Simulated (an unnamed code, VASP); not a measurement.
**Zn15CuO16 (Cu on a Zn site in ZnO) in two plane-wave programs**

Wanted: the spread between two codes on one cell, functional and k mesh. The cell is taken from a series of runs on this material, whose earlier steps may have relaxed, scaled, displaced or heated it; both programs get it as it stands.

Main program and level: unnamed code; plane waves, with VASP 6.6.1 beside it; HSE06.

In doubt: the hybrid run may have settled on a false gap or state, so the values of those runs are not to be relied on.

**1. Set-up**

The cell holds 32 atoms: 15 Zn, 16 O and 1 Cu. Cell: a = 6.559 Å, b = 6.559 Å, c = 10.587 Å, α = 90.0°, β = 90.0°, γ = 120.0°. It derives from ZnO (ZnO (P6_3mc)). Nearest the centre at fractional (0.333, 0.667, 0.500): Cu32 at 0.01 Å, O17 at 1.99 Å, O29 at 1.99 Å, O22 at 2.02 Å, O21 at 2.04 Å, Zn7 at 3.23 Å, Zn12 at 3.24 Å, Zn1 at 3.24 Å.

**2. The unnamed code: single point, HSE06**

The unnamed code runs on its default PAW (the set named soft_2) files.

With cell and atoms fixed, the geometry can't cause a difference; cores, projectors, grids and the points listed under the comparison can.

File input.yaml:

```yaml
crystal:
  lattice:
    - [6.55903994, 0.0, 0.0]
    - [-3.27951997, 5.68029521, 0.0]
    - [0.0, 0.0, 10.58650211]
  atoms:
    - { symbol: Zn, position: [0.166405266, 0.335538882, 0.250723698] }
    - { symbol: Zn, position: [0.333261381, 0.166550116, -2.4533e-05] }
    - { symbol: O, position: [0.332630993, 0.168749045, 0.189502276] }
    - { symbol: O, position: [0.164390737, 0.335053125, 0.44082921] }
    - { symbol: Zn, position: [0.167643488, 0.331094154, 0.750209114] }
    - { symbol: Zn, position: [0.331825065, 0.166786302, 0.499940654] }
    - { symbol: O, position: [0.334149906, 0.164592228, 0.689354127] }
    - { symbol: O, position: [0.166159553, 0.332547219, 0.939823207] }
    - { symbol: Zn, position: [0.165681005, 0.834584593, 0.249474512] }
    - { symbol: Zn, position: [0.333699984, 0.666365656, -0.000553831] }
    - { symbol: O, position: [0.332464382, 0.667689348, 0.189011191] }
    - { symbol: O, position: [0.163964539, 0.836421683, 0.437433635] }
    - { symbol: Zn, position: [0.169331365, 0.830777582, 0.749162173] }
    - { symbol: Cu, position: [0.332588407, 0.667546725, 0.500578696], spin: 1.0 }
    - { symbol: O, position: [0.336687087, 0.663517349, 0.690965096] }
    - { symbol: O, position: [0.167081541, 0.833183849, 0.939115787] }
    - { symbol: Zn, position: [0.665697588, 0.33445991, 0.250014845] }
    - { symbol: Zn, position: [0.833220734, 0.166796902, 0.000629034] }
    - { symbol: O, position: [0.832616595, 0.167534775, 0.190428097] }
    - { symbol: O, position: [0.665170483, 0.335147058, 0.439818423] }
    - { symbol: Zn, position: [0.667488186, 0.332843196, 0.750198037] }
    - { symbol: Zn, position: [0.831445276, 0.168888698, 0.500744971] }
    - { symbol: O, position: [0.834184554, 0.166064359, 0.689830416] }
    - { symbol: O, position: [0.66676933, 0.333411657, 0.93970144] }
    - { symbol: Zn, position: [0.66444784, 0.83377918, 0.250816551] }
    - { symbol: Zn, position: [0.833657533, 0.666975534, 1.1808e-05] }
    - { symbol: O, position: [0.831417702, 0.667677041, 0.189580777] }
    - { symbol: O, position: [0.665117743, 0.835912918, 0.440869701] }
    - { symbol: Zn, position: [0.669165653, 0.832546523, 0.750134308] }
    - { symbol: Zn, position: [0.833548442, 0.668679107, 0.49990494] }
    - { symbol: O, position: [0.83562345, 0.66605758, 0.689354566] }
    - { symbol: O, position: [0.667475497, 0.8338935, 0.939795561] }
  host:
    repeats: [2, 2, 2]
    atoms:
      - { symbol: Zn, position: [0.333333333, 0.666666667, 0.499967103] }
      - { symbol: Zn, position: [0.666666667, 0.333333333, -3.2897e-05] }
      - { symbol: O, position: [0.666666667, 0.333333333, 0.379042897] }
      - { symbol: O, position: [0.333333333, 0.666666667, 0.879042897] }
basis:
  ecutwfc: 420
  xc_grid: 2
hamiltonian:
  xc: hse06
kpoints:
  mp_grid: { grid: [1, 1, 1] }
magnetization:
  spin_polarized: true
  initial_magnetization: 1
  spin_locking: { lock_magnetization: hard }
scf:
  occupations: { method: fermi_dirac, width: 0.01 }
  max_iter: 120
output:
  forces: true
  charged_corrections:
    epsilon: [5.21, 5.21, 5.27]
    static_epsilon: [10.56, 10.56, 11.59]
    defect_position: [0.333333, 0.666667, 0.499984]
  eigenvalues: true
checkpoint:
  read: "../relax0.run"
  write: "../point0.run"
  compress: false
  write_wavefunctions: true
  write_every: 100000
```

The run is started by

```
> dft run input.yaml --threads 4 --pin off --max-ram 7536MiB --backend cpu --events-out ev --progress --plain --runs-dir out
```

Numbers of over 12 decimals in the logs are rounded to 6 here.

The program printed:

```text
Warning: checkpoint.read: hamiltonian.xc differs: saved pbe, current hse06; the SCF iterates under this deck's functional from the saved state
exact exchange: scf.exx.singularity resolves to wigner_seitz, which cuts the screened interaction at the faces of the exchange supercell's Wigner-Seitz cell, so that each pair interacts once, at the shortest of its separations (the periodic images that this leaves out come, for a point-like exchange hole, to about 0.181 eV on a filled level). The cut falls within the interaction's reach, and what an exchange supercel [...]
Engine: dft, x86_64-unknown-linux-gnu
Pseudopotentials: kind: paw
Pseudopotential: Zn, paw, valence charge 12, recommended cutoff 420 eV (normal), Zn.paw
Pseudopotential: O, paw, valence charge 6, recommended cutoff 420 eV (normal), O.paw
Pseudopotential: Cu, paw, valence charge 19, recommended cutoff 420 eV (normal), Cu.paw
Functional definition: HSE06
  parameter a = 0.25
  parameter omega = 0.11/bohr
  exchange = pbe_x - a*pbe_x_sr(omega) + a*exact_x_sr(omega)
  correlation = pbe_c
Crystal: 32 atoms, lattice volume = 394.424 Å³
Basis set: ecut = 420 eV, 7607 PW (Γ), exchange–correlation on 90×90×144 points (8 copies of the dense FFT grid, shifted against one another)
Bands: 180, of which v1, the nominal top of the filled ones, is band 148 counted from 1 (147 counted from 0)
Symmetry: 1 space group operations
Space group: P1 (ITA 1), of the structure as read, at distance tolerance 7.3e-5 Å
Magnetic group: BNS 1.1 (UNI 1), of the structure as read, at distance tolerance 7.3e-5 Å
k-points: 1
Non-local potential: Zn, projectors of the file, l = 0: 2, l = 1: 2, l = 2: 3, l = 3: 1
Non-local potential: O, projectors of the file, l = 0: 2, l = 1: 2, l = 2: 1
Non-local potential: Cu, projectors of the file, l = 0: 3, l = 1: 2, l = 2: 3, l = 3: 1
PAW form: soft (Blöchl's): semilocal exchange-correlation on the pseudo side does not see the compensation charge
PAW frozen core: Zn, regenerated for the run's functional, and the local potential with it (the file was generated under x = pbe(κ = 0.804, μ = 0.219515), c = pbe(β = 0.066725))
PAW frozen core: O, regenerated for the run's functional, and the local potential with it (the file was generated under x = pbe(κ = 0.804, μ = 0.219515), c = pbe(β = 0.066725))
PAW frozen core: Cu, regenerated for the run's functional, and the local potential with it (the file was generated under x = pbe(κ = 0.804, μ = 0.219515), c = pbe(β = 0.066725))
PAW one-centre angular grid: Zn, 590 points (default); XC on 64 Gauss nodes
PAW one-centre angular grid: O, 110 points (default); XC on 96 Gauss nodes
PAW one-centre angular grid: Cu, 590 points (default); XC on 64 Gauss nodes
Initial density: read from a saved state, or passed on in memory by an earlier SCF of this step, an earlier step, the calling program or the single point that the run made first
Starting moments: Σ|m| = 1 μB on 1 of 32 sites; this step starts from the density that it was given
Initial wavefunctions: pseudopotential atomic-orbital guess
Functional: x = pbe(κ = 0.804, μ = 0.219515), c = pbe(β = 0.066725), warm-up for x = pbe(κ = 0.804, μ = 0.219515) + 0.25 (exact − pbe) at short range (hse, ω = 0.207870 Å⁻¹), c = pbe(β = 0.066725); HSE06 as pw.x's `hse` composes it (authors' and Libxc's form: `xc: wpbeh`)
iter 1 solved again at ethr=2.71e-4 eV; its pass at ethr=1.00e-1 eV (dr2=7.98e-1 eV) is discarded
SCF iter   1: F=—  HF=-65487.545528 eV  |F-HF|=—  |Δ(HF+E_count)|=         —  Δρ=1.02e-2 (↑7.42e-3 ↓1.02e-2)  dr2=7.79e-1  dr2_m=5.42e-2  M=1.000 μB ∫|m|=1.105 μB  β_m=0.30  ethr=2.71e-4  ⟨swp⟩=11.0  Hψ=2673  notcnv=0  reapply=2
preconditioner: auto → none  [insulator: Δε(μ)=0.036 eV  Ē_g=11.944 eV  σ=0.010 eV  W_gap=0.72  n_scr=110 (ndim 8)  ℏωp=31.7 eV  f_vac=0.043  D(μ)=24.04/eV (n_scr^D=250)]
[...]
SCF iter  11: F=—  HF=-65484.722754 eV  |F-HF|=—  |Δ(HF+E_count)|=  7.28e-12  Δρ=1.16e-8 (↑3.92e-9 ↓1.16e-8)  dr2=1.42e-12  dr2_m=1.04e-13  M=1.000 μB ∫|m|=1.131 μB  β_m=0.99  ethr=8.20e-12 (applied; sched 1.00e-12)  ⟨swp⟩=2.0  Hψ=655  notcnv=0
SCF iter  12: F=-65484.722754 eV  HF=-65484.722754 eV  |F-HF|=1.46e-11  |Δ(HF+E_count)|=  3.64e-11  Δρ=9.86e-9 (↑4.71e-9 ↓9.86e-9)  dr2=1.05e-12  dr2_m=8.65e-14  M=1.000 μB ∫|m|=1.131 μB  ethr=8.20e-12 (applied; sched 1.00e-12)  ⟨swp⟩=2.0  Hψ=655  notcnv=0
SCF 16 converged in 12 iterations: F = -65484.722754 eV  dr2 = 1.05e-12
  Residual-converged pass: ⟨swp⟩=4.5  Hψ=1030  notcnv=0  max |occ|·‖R‖ = 8.1e-9 eV (tolerance 1.0e-8 eV)  dr2=1.08e-12  dr2_m=1.14e-13  dr2_onsite=3.78e-13  max |Δocc| = 0.0e0
hybrid outer 15: dexx = +2.460e-9 eV, tail = 3.13e-10 eV, Δε = 3.79e-5 eV (about 1.26e-4 eV left of the loop's levels), ΔF = 5.80e-5 eV/Å (tail 5.68e-4)
this state was not tested for a lower state beside it, because the functional holds exact exchange (a hybrid, or Hartree-Fock), whose exchange loop this test does not read (fock_operator); the stability check (scf.self_checks: high) cannot read this state: a pseudopotential is PAW: the check reads norm-conserving sets alone
hybrid SCF converged: 15 outer / 360 inner (+29 warm-up), last move |dexx| = 2.46e-9 eV, tail = 3.13e-10 eV
Magnetization: 1.0000 μB (148.0000 up, 147.0000 down)
Absolute magnetization: 1.1266 μB (∫|ρ↑−ρ↓|, with the PAW one-centre terms)
Spin contamination: 0.0034 ħ² per cell (⟨S²⟩ above its minimum at these occupations)
Per-site moments (μB) at R_I (Å): [(0.000794684, 0.823608), (-2.7399465933395917e-5, 0.823511), (-5.4380267117049906e-5, 0.823944), (0.134511, 0.821622), (0.000543354, 0.820786), (0.00411596, 0.820834), (-0.000560772, 0.824293), (2.6950378540716682e-6, 0.823511), (0.000133502, 0.820847), (-4.04588889769995e-5, 0.824319), (-0.000218697, 0.823371), (0.045267, 0.820834), (0.000297223, 0.824207), (0.728510, 0.821622), (0 [...]
Free energy (F): -65484.722754 eV
Frozen-core exchange: fock
Harris-Foulkes:  -65484.722754 eV  (|F-HF|=1.46e-11)
Internal energy: -65484.722754 eV  (E = F + TS)
E sigma→0 (E₀):  -65484.722754 eV
Fermi energy:    7.023989 (↑ 6.974547, ↓ 7.030585) eV
--- Per-component energies (eV) ---
  E_band       = -735.221700
  E_kinetic    = 5066.635622
  E_local      = -36338.531012  (includes V_loc(G=0)·N_el)
  E_nonlocal   = 10506.485499
  E_hartree    = 15163.550546
  E_xc         = -2628.535007
  E_vxc        = -1886.591060  (∫ρ·V_xc dr)
  E_exx        = -1049.116291  (= α·E_x^exact, valence–valence)
  E_paw        = -31360.856730  (= ΣΔE_a)
  E_vpaw       = -6312.123550  (= ΣTr[D̂ρ^β])
  E_aug_tail   = 0.034287  (compensation charges beyond the density's cutoff)
  E_ewald      = -24853.347846
  E_core_change = 8.958177  (= ΣΔE_core)
  E_smearing   = -0.000000  (= −TS)
  E_closure    = -0.000000  (closes the sum)
  Σ components = -65484.722754   (vs F -65484.722754, Δ=-7.28e-12)
--- Forces (eV/Å), atoms counted from 1 ---
  atom   1  Zn    -0.01295844    -0.00421167    -0.07080226
  atom   2  Zn    -0.00793250    -0.01318054     0.08865933
  atom   3  O     -0.01093484    -0.00618827    -0.06497381
  atom   4  O      0.10069739     0.75244735     0.06797721
  atom   5  Zn    -0.01537473     0.04714049     0.13087868
  atom   6  Zn     0.06568281    -0.01065644     0.16517020
  atom   7  O     -0.00750847     0.00122429    -0.16440044
  atom   8  O      0.00713338    -0.00694069    -0.09716450
  atom   9  Zn    -0.00736162    -0.00363383     0.04017766
  atom  10  Zn    -0.00677258     0.00508012     0.07686915
  atom  11  O     -0.01538573    -0.03226761    -0.07048332
  atom  12  O     -0.03681756    -0.08484163     0.03128371
  atom  13  Zn     0.01246609    -0.03291403     0.16652103
  atom  14  Cu    -0.05951774    -0.63267909    -0.34841272
  atom  15  O     -0.15623750     0.11412380     0.17085402
  atom  16  O     -0.00710105     0.00636023    -0.07719898
  atom  17  Zn     0.00475973     0.01179329     0.08592266
  atom  18  Zn     0.01344483    -0.00785031     0.09197648
  atom  19  O      0.01261561     0.02635777    -0.07787065
  atom  20  O      0.00485587    -0.00770520    -0.11838574
  atom  21  Zn     0.00801373     0.01039706     0.11582944
  atom  22  Zn    -0.07771461    -0.08077189     0.16321691
  atom  23  O     -0.01709608     0.02442458    -0.13889607
  atom  24  O     -0.00485226    -0.00009679    -0.10728499
  atom  25  Zn     0.02578107     0.02277378     0.10398330
  atom  26  Zn     0.00617614     0.01306025     0.09955213
  atom  27  O      0.02993496    -0.01104023    -0.09532291
  atom  28  O      0.23718456    -0.08915862    -0.20319067
  atom  29  Zn    -0.03286471    -0.02687278     0.11926541
  atom  30  Zn    -0.06911176     0.01558916     0.14003499
  atom  31  O      0.00915555    -0.00175033    -0.12919983
  atom  32  O      0.00763838     0.00198742    -0.09448242
  max |Σ_I F_I| component: 1.03e-4 eV/Å
--- Band table (eV) ---
  k-point 0 ↑: bands = [... 144 lower, 5.3751, 5.6451, 5.7369, 5.7648, 8.1837, 10.8799, 10.9243, 12.8082, ... 28 higher]
  k-point 0 ↓: bands = [... 144 lower, 5.5895, 5.8352, 5.8670, 8.1938, 8.5751, 10.8888, 10.9345, 12.8094, ... 28 higher]
```

It took 11 min on 4 threads of Intel Xeon Platinum 8259CL at 2.50GHz (Skylake/Cascade Lake), shared host; peak memory 1.4 GiB.

In the SCF lines HF is the Harris–Foulkes energy and dr2 the Hartree energy of the density residual, in eV; the loop may stop once dr2 is under the threshold and the program's other checks hold. Hψ counts applications of the Hamiltonian.

[end of part 1 of 2]

[Lines on the potential files, build, host, timing and source positions are cut from VASP's logs without a mark.]

[Logs are printed without paths, hosts, clocks, repeated set-up lines and the standing remarks that a program may print on its own settings, such as how far it seeks lower states.]

[Hosts, paths, dates, database ids (printed as entryN), source tags and the programs' standing remarks are cut or masked in the printed files.]

[VASP runs that did not converge can be left out without a line of their own.]
